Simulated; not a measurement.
Crystal: LaMg3.

```
La Mg
1.0
    -2.64044    2.64044    3.74527
     2.64044   -2.64044    3.74527
     2.64044    2.64044   -3.74527
La Mg
1 3
Cartesian
  0.0000 0.0000 0.0000
  0.0000 2.6404 1.8726
  2.6404 0.0000 1.8726
  0.0000 0.0000 3.7453
```

The cell is a database's computed one.

| Quantity | Value |
| --- | --- |
| Program | unnamed code |
| Task | single point |
| Functional | PBE |
| Potentials or basis | built-in PAW |
| Cutoff | 420 eV (not typed: the program's choice for these potentials) |
| k mesh | 7 × 7 × 7 |
| Occupations | fermi-dirac, width 0.05 eV |
| Spin | no spin polarisation |

On this cell: pressure 0.5 GPa; largest force under 0.003 eV/Å; band gap on the k mesh none (metal or under the smearing width).

The same run follows on a disturbed copy (atoms moved at random, drawn with an rms of 0.05 Å):

```
La Mg
1.0
    -2.64044    2.64044    3.74527
     2.64044   -2.64044    3.74527
     2.64044    2.64044   -3.74527
La Mg
1 3
Direct
  0.00118 0.99923 0.99265
  0.75760 0.25196 0.50431
  0.24452 0.75204 0.49283
  0.48910 0.49654 0.99287
```

What does the disturbed cell give?

The energy (extrapolated to zero smearing) moves by +2.4 meV/atom; pressure 0.5 GPa; largest force 0.184 eV/Å; band gap on the k mesh none (metal or under the smearing width).

Forces on the atoms (eV/Å):
```
La   0.142  0.023 -0.114
Mg  -0.050 -0.156 -0.015
Mg  -0.066  0.051  0.003
Mg  -0.026  0.082  0.126
```

Stress tensor (GPa, compression positive):
```
 0.56 -0.01 -0.03
-0.01  0.53 -0.29
-0.03 -0.29  0.46
```

Timing: of two timed runs behind this (PBE single point; inputs of 4 atoms), the shorter took 4 s of wall time and the longer 26 s, on one thread of Intel Xeon at 2.3 GHz. Launch command: `dft run input.yaml --threads 1 --pin off --max-ram 3584MiB --backend cpu --events-out ev --progress --plain --runs-dir out`. The hosts were shared, so the times are rough. The program was a development build.
